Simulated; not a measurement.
## SrAl₄: computed properties

Method: DFT PBE, scalar-relativistic, plane waves, PAW.

Settings: cutoff 420 eV, Γ-centred mesh 12×12×12 on the computed 5-atom cell, Gaussian smearing of 0.10 eV; no spin polarisation.

The structure is relaxed at this level of theory with its symmetry kept.

```yaml
crystal:
  lattice:
    - [-2.22945, 2.22945, 5.62879]
    - [2.22945, -2.22945, 5.62879]
    - [2.22945, 2.22945, -5.62879]
  atoms:
    - { symbol: Sr, position: [0.00000, 0.00000, 0.00000] }
    - { symbol: Al, position: [0.75000, 0.25000, 0.50000] }
    - { symbol: Al, position: [0.25000, 0.75000, 0.50000] }
    - { symbol: Al, position: [0.38376, 0.38376, 0.00000] }
    - { symbol: Al, position: [0.61624, 0.61624, 0.00000] }
```

Task: Formation energy from the elements' standard states (uncorrected)?

Result: -0.224 eV/atom.

Task: Density of states at the Fermi level?

Result: 1.42 states/eV per cell.

Task: Löwdin character within 0.5 eV of the Fermi level?

Result: Al 3p 64 %, Al 3s 22 %, unprojected 12 %.

Task: Bulk modulus?

Result: 53 GPa.

Task: Its pressure derivative?

Result: 4.2.

Task: Bader charges (e)?

Result: Sr (1 in the cell) 1.27, Al (2 in the cell) -0.12, Al (2 in the cell) -0.51.

Time and hardware: 11 of the runs behind this took 1.9 to 81 s of wall time each (median 33 s), on one thread of Intel Xeon 6975P-C (Granite Rapids), where recorded. For example: PBE fixed-volume relaxation (7 runs), 26 to 39 s each; PBE cell relaxation, 37 s; PBE single point, 81 s. This isn't a like-for-like benchmark. Some hosts were shared, and the program was a development build.
